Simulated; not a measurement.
## NbB2 under changes of volume

One of the cells (9.089 Å³/atom); the others are scaled copies at fixed shape and fractional positions:

```
Nb B
1.0
     3.08600    0.00000    0.00000
    -1.54300    2.67255    0.00000
     0.00000    0.00000    3.30600
Nb B
1 2
Cartesian
  0.0000 0.0000 0.0000
  1.5430 0.8909 1.6530
  0.0000 1.7817 1.6530
```

```yaml
Program: an electronic-structure code
Functional: PBE
Dispersion: D4
Potentials_or_basis: built-in PAW
Cutoff: "420 eV (not typed: the program's choice for these potentials)"
k_mesh: 10 × 10 × 8
Occupations: fermi-dirac, width 0.05 eV
Spin: no spin polarisation
Hubbard_terms: Nb d U = 5.3 eV
```

```csv
volume (Å³/atom),energy over the lowest point (meV/atom),pressure (GPa)
8.543,35.68,21.5
8.725,15.77,13.8
8.907,4.13,6.8
9.089,0.00,0.6
9.271,?,?
9.452,11.48,-10.3
9.634,25.86,-15.0
```

Question: What does the run at 9.271 Å³/atom give?

Answer: Energy over the lowest point 2.67 meV/atom; pressure -5.1 GPa.

Worked out: A Birch-Murnaghan fit of order 3 (a polynomial in V^(-2/3)) to the other rows has its minimum at 9.11 Å³/atom with B0 = V·E''(V) = 297 GPa and B' = 3.9 at fixed shape and positions, which overstates the stiffness. It gives 2.69 meV/atom at 9.271 Å³/atom, against the run's 2.67, and -dE/dV = -5.2 GPa, against -5.1.

Energies are extrapolated to zero smearing.

Caveats: U without spin polarisation on a metal has little footing; pairwise dispersion overbinds metals, which lowers pressure and volume; the U is typed as a test and isn't derived for this compound.

Run times: 7 timed runs behind this (PBE+D4+U single point; inputs of 3 atoms) took 1.7 to 3 s of wall time each (median 1.9 s), on 2 threads of Intel Xeon Platinum 8488C (Sapphire Rapids). Launch command: `dft run input.yaml --threads 2 --pin off --max-ram 5120MiB --backend cpu --events-out ev --progress --plain --runs-dir out`. The hosts were shared, and the program was a development build.
